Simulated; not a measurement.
Kick test of a cell of MnSiNi

It was relaxed at this level from a Materials Project cell.

Computed with DFT PBE, scalar-relativistic, plane waves, PAW. Plane waves to 420 eV, a k mesh through Γ of 6×10×6 on the computed 12-atom cell and Gaussian smearing (0.10 eV); collinear spin from starting moments 3.0 3.0 3.0 3.0 0.0 0.0 0.0 0.0 0.2 0.2 0.2 0.2 μB.

The cell below (12 atoms, space group Pnma (No. 62)) is relaxed within its symmetry.

```
CELL_PARAMETERS angstrom
5.85557 0.00000 0.00000
0.00000 3.55708 0.00000
0.00000 0.00000 6.89642
ATOMIC_POSITIONS crystal
Mn 0.96841 0.75000 0.82765
Mn 0.53159 0.25000 0.32765
Mn 0.46841 0.75000 0.67235
Mn 0.03159 0.25000 0.17235
Si 0.75804 0.25000 0.62948
Si 0.25804 0.25000 0.87052
Si 0.24196 0.75000 0.37052
Si 0.74196 0.75000 0.12948
Ni 0.14302 0.25000 0.55876
Ni 0.64302 0.25000 0.94124
Ni 0.35698 0.75000 0.05876
Ni 0.85698 0.75000 0.44124
```

For the test it was strained at random (σ = 1.5 % a component), the atoms were moved at random (σ = 0.05 Å), and all was relaxed again on a coarse 6×4×4 mesh (in the run’s order of axes) with 0.20 eV smearing, with no symmetry imposed.

Another magnetic order may lie lower.

**Question.** Is the structure stable against such a distortion?

**Answer.** It returns, within 1 meV/atom of the unmoved cell on that mesh and with the same symmetry when read at 0.1 Å. No instability shows in this cell; modes of other wave vectors, which need another repeat, aren't tested.

Wall times with 12 atoms in the input, where recorded: PBE single point, 28 s; PBE cell relaxation (2 runs), 4.2 to 4.3 min each. They ran on 4 threads of Arm Neoverse V2. Launch command: `dft run input.yaml --threads 4 --pin off --max-ram 8192MiB --backend cpu --events-out ev --progress --plain --runs-dir out`. The times give a sense of scale, and aren't a controlled comparison. The hosts were shared, and the program was a development build.
